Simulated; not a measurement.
Crystal: Fe.

```
Fe
1.0
    -1.44300    1.44300    1.44300
     1.44300   -1.44300    1.44300
     1.44300    1.44300   -1.44300
Fe
1
Cartesian
  0.0000 0.0000 0.0000
```

Base run:

```yaml
Program: an electronic-structure code
Functional: PBEsol
Potentials_or_basis: built-in PAW
Cutoff: "420 eV (not typed: the program's choice for these potentials)"
k_mesh: 13 × 13 × 13
Occupations: fermi-dirac, width 0.05 eV
Spin: collinear spin, random start
Starting_moments: "[-2.74] μB"
```

Its results: band gap on the k mesh none (metal or under the smearing width); pressure -17.9 GPa.

Question: After a change of settings the same cell gave: band gap on the k mesh none (metal or under the smearing width); pressure -34.9 GPa. Which change was it?
A. spin from collinear spin, random start to no spin polarisation
B. spin from collinear spin, random start to collinear spin, ferromagnetic start; moments at the start from [-2.74] to [4.5]
C. spin from collinear spin, random start to collinear spin, ferromagnetic start; moments at the start from [-2.74] to [3.0]

Answer: A.

Caveats: the PAW data sets come from PBE, with cores solved anew for the run's functional, which leaves a small shift of forces and pressure; the pressure on the cell as given is tens of GPa (some runs).

Cost: 4 timed runs behind this (PBEsol single point) took 0.86 to 2.3 s of wall time each, on 2 threads of Arm Neoverse V1. Launch command: `dft run input.yaml --threads 2 --pin off --max-ram 5632MiB --backend cpu --events-out ev --progress --plain --runs-dir out`. The hosts were shared, and the program was a development build.
